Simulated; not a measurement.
The system is CuO.

```
CELL_PARAMETERS angstrom
1.99097 -2.15355 0.00000
1.99097 2.15355 0.00000
0.00000 0.00000 5.15593
ATOMIC_POSITIONS crystal
Cu 0.50000 0.00000 0.00000
Cu 0.00000 0.50000 0.50000
O 0.50000 0.50000 0.25000
O 0.50000 0.50000 0.75000
```

Measurements of this composition are mostly on another form, of space group No. 15.

Base run:

| Quantity | Value |
| --- | --- |
| Program | unnamed code |
| Functional | PBE |
| Potentials or basis | built-in PAW |
| Cutoff | 420 eV (not typed: the program's choice for these potentials) |
| k mesh | 9 × 9 × 5 |
| Occupations | fermi-dirac, width 0.05 eV |
| Spin | no spin polarisation |
| Hubbard terms | Cu d U = 6 eV |

Its results: band gap on the k mesh none (metal or under the smearing width); pressure 4.7 GPa.

The run is repeated on the same cell with these changes: hubbard terms from Cu d U = 6 eV to Cu d U = 4 eV. What comes out?

Band gap on the k mesh none (metal or under the smearing width); pressure 3.5 GPa.

Caveats: the run has no spin polarisation; U without spin polarisation on a metal has little footing.

Time and hardware: of two timed runs behind this (inputs of 4 atoms), the shorter needed 14 s of wall time and the longer 15 s, on 2 threads of Arm Neoverse V1. Launch command: `dft run input.yaml --threads 2 --pin off --max-ram 5632MiB --backend cpu --events-out ev --progress --plain --runs-dir out`. The hosts were shared, and the program was a development build.
